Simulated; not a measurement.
Start of a relaxation of Nb₂N:

```cif
data_structure
_symmetry_space_group_name_H-M 'P 1'
_symmetry_Int_Tables_number 1
_cell_length_a 5.3750
_cell_length_b 5.3750
_cell_length_c 4.1485
_cell_angle_alpha 90.000
_cell_angle_beta 90.000
_cell_angle_gamma 120.000
_cell_volume 103.79
loop_
_atom_site_label
_atom_site_type_symbol
_atom_site_fract_x
_atom_site_fract_y
_atom_site_fract_z
_atom_site_occupancy
Nb1 Nb 0.50898 0.00000 0.00000 1
Nb2 Nb 0.00000 0.50898 0.00000 1
Nb3 Nb 0.49102 0.49102 0.00000 1
Nb4 Nb 0.00000 0.00000 0.00000 1
N1 N 0.33333 0.66667 0.00000 1
N2 N 0.66667 0.33333 0.00000 1
```

All numbers below come from an electronic-structure code, DFT PBE, scalar-relativistic, plane waves, PAW. Cutoff 420 eV, Gaussian smearing, Γ-centred meshes. Cell and atoms relax first on a coarse mesh and then on a finer one. In between, the cell is made exact in the group found at 0.06 Å. In metals the finer mesh still leaves noise of several meV/atom or more. The steps can't lower the symmetry of their start. No spin polarisation.

A guess keeps its type if space group and coordination stay and the shape of the cell changes little (axis ratios within about 15 %, angles within 6°); the volume may change.

Question: Will the relaxed cell still be of the starting type?

Answer: It doesn't keep its type. The symmetry stays P-62m (No. 189). The volume per atom grows by 3.6 %, from 17.3 to 17.9 Å³. The shortest distance goes from 1.55 Å (Nb–N) to 1.97 Å (Nb–N). The ratio c/a of the conventional cell changes by a factor of 0.58. Counting neighbours within 15 % of an atom's shortest distance, the start has N 3, Nb 2/6 and the end N 3, Nb 2/5. In detail, at the end Nb on a site of symmetry m2m has 2 N at 1.97 Å, 1 Nb at 2.66 Å, 2 Nb at 2.93 Å and 4 Nb at 3.42 Å; Nb on a site of symmetry -62m has 3 Nb at 2.66 Å and 2 Nb at 2.93 Å; N has 3 Nb at 1.97 Å.

```
CELL_PARAMETERS angstrom
6.51069 0.00000 0.00000
-3.25535 5.63842 0.00000
0.00000 0.00000 2.92889
ATOMIC_POSITIONS crystal
Nb 0.59154 0.00000 0.00000
Nb 0.00000 0.59154 0.00000
Nb 0.40846 0.40846 0.00000
Nb 0.00000 0.00000 0.00000
N 0.33333 0.66667 0.00000
N 0.66667 0.33333 0.00000
```

Formation energies are uncorrected and refer to the elements' standard structures at the same level (N₂ as a molecule).

Question: At what energy does it end?

Answer: +0.28 eV/atom. It can't be a ground state, since the elements alone are lower.

The last run used a 6×6×12 mesh (in the run's order of axes) for its 6-atom cell and Gaussian smearing of 0.10 eV. Symmetry constrained the relaxation, so the result can be a saddle point. Another cell of Nb2N relaxed alike, in P-31m (a Materials Project cell), lies 1.21 eV/atom lower, so this cell isn't the stable form at this level.

In counts of neighbours, a slash parts the counts of unlike sites.

Wall times, where recorded: PBE single point (2 runs, 6 atoms), 7.9 to 31 s each; PBE cell relaxation (4 runs, 6 to 9 atoms), 23 s to 4.7 min each. They ran on one thread of Arm Neoverse V2. Launch command: `dft run input.yaml --threads 1 --pin off --max-ram 2560MiB --backend cpu --events-out ev --progress --plain --runs-dir out`. The times give a sense of scale, and aren't a controlled comparison. The hosts were shared with other jobs. The program was a development build.
